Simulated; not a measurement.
**A run on Ni₃Sn that went wrong**

Someone meant to compute Ni₃Sn with PBE, plane waves and PAW and wrote this input.

```yaml
crystal:
  lattice:
    - [0.0, 2.99, 2.99]
    - [2.99, 0.0, 2.99]
    - [2.99, 2.99, 0.0]
  atoms:
    - { symbol: Ni, position: [0.5, 0.5, 0.5] }
    - { symbol: Ni, position: [0.25, 0.25, 0.25] }
    - { symbol: Ni, position: [0.75, 0.75, 0.75] }
    - { symbol: Sn, position: [0.0, 0.0, 0.0] }
basis:
  ecutwfc: 420
kpoints:
  mp_grid: { grid: [12, 12, 12] }
hamiltonian:
  xc: pbe
scf:
  occupations: { method: gaussian, width: 0.1 }
  max_iter: 1
output:
  forces: true
  stress: true
  eigenvalues: true
```

Command:

```bash
dft run input.yaml --threads 1 --pin off --max-ram 2560MiB --backend cpu --events-out ev --progress --plain --runs-dir out
```

From the log (HF is the Harris–Foulkes energy, dr2 the density residual in eV):

```text
Pseudopotential: Ni, paw, valence charge 18, recommended cutoff 420 eV (normal)
Pseudopotential: Sn, paw, valence charge 14, recommended cutoff 420 eV (normal)
Crystal: 4 atoms, lattice volume = 53.462 Å³
Basis set: ecut = 420 eV, 1037 PW (Γ), exchange–correlation on 60×60×60 points (8 copies of the dense FFT grid, shifted against one another)
Bands: 41, of which v1, the nominal top of the filled ones, is band 34 counted from 1 (33 counted from 0)
Symmetry: 48 space group operations
Space group: Fm-3m (ITA 225), of the structure as read, at distance tolerance 3.8e-5 Å
k-points: 72 of 1728
Initial density: superposition of atomic densities, corrected by the library's trained network
SCF iter   1: HF=-23543.860128 eV  Δρ=4.58e-3  dr2=9.11e-3
Error: did not converge after 1 iterations: dr2 = 9.11e-3 (threshold 1.00e-7), under the density mixer `msr1`, which `scf.mixing.algorithm: auto` chose by the deck's other keys (type `scf.mixing.algorithm: msr1` to keep it); raise `scf.max_iter`, which need not help a stalled SCF …
```

**Question.** Which fault does the input hold?
A. Lattice vectors in bohr read as angstrom
B. A smearing wider than the gap allows
C. Plain mixing at a large step in a long cell
D. A cutoff far under the potentials' need
E. Too few SCF iterations allowed

**Answer.** E. The limit came before the density residual met its threshold. The cure is a higher or no limit.

Mended input, as a difference:

```diff
 scf:
-  max_iter: 1
```

The mended run converges, with no gap, a pressure of -3.26 GPa.

The mended run took 11 s on 1 thread of Arm Neoverse V1, on a shared host, peak memory 0.41 GiB.